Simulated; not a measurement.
Method: DFT PBE, scalar-relativistic, plane waves, PAW. All cells share a 420 eV cutoff and Γ-centred k meshes spaced at most about 0.3 Å⁻¹ (about 0.25 or finer for metals, 2π included). No spin polarisation.

These are static total energies at zero pressure.

Two relaxed structures of RhPb:

A.

Space group P-6m2 (No. 187). a = 3.410 Å, b = 3.410 Å, c = 4.019 Å, α = 90.00°, β = 90.00°, γ = 120.00°
```csv
atom,site,symmetry,x,y,z
Rh,1a,-6m2,0.0000,0.0000,0.0000
Pb,1d,-6m2,0.3333,0.6667,0.5000
```

B.

Space group P6/mmm (No. 191). a = 5.753 Å, b = 5.753 Å, c = 4.515 Å, α = 90.00°, β = 90.00°, γ = 120.00°
| atom | site | symmetry | x | y | z |
| --- | --- | --- | --- | --- | --- |
| Rh | 3f | mmm | 0.5000 | 0.0000 | 0.0000 |
| Pb | 2d | -6m2 | 0.3333 | 0.6667 | 0.5000 |
| Pb | 1a | 6/mmm | 0.0000 | 0.0000 | 0.0000 |

Question: Which is lower in energy, and by how much?

Answer: B is lower, by 199 meV/atom. A has the tungsten carbide type, space group P-6m2 (No. 187), 20.2 Å³/atom and no gap on its mesh; B has the CoSn type, space group P6/mmm (No. 191), 21.6 Å³/atom and no gap. Counting all near atoms (those within 1.25 times the shortest distance at each site; a plus sign parts nearer from farther groups; a slash parts the counts of unlike sites), A has Rh 6+6, Pb 6+6 and B has Rh 10, Pb 6/6+3. The lower one is the more open, so pressure narrows the difference. In A, Rh is surrounded by 6 Pb at 2.81 Å; around Pb lie 6 Rh at 2.81 Å. In B, Rh has 6 Pb at 2.80–2.88 Å and 4 Rh at 2.88 Å; around Pb on a site of symmetry -6m2 lie 6 Rh at 2.80 Å and 3 Pb at 3.32 Å; Pb on a site of symmetry 6/mmm has 6 Rh at 2.88 Å. Origin: A, invented; B, reached from a cell as deposited in COD, among other starts.

These runs have no spin–orbit coupling, which can matter for Pb. Cells relaxed within their symmetry can be saddle points.
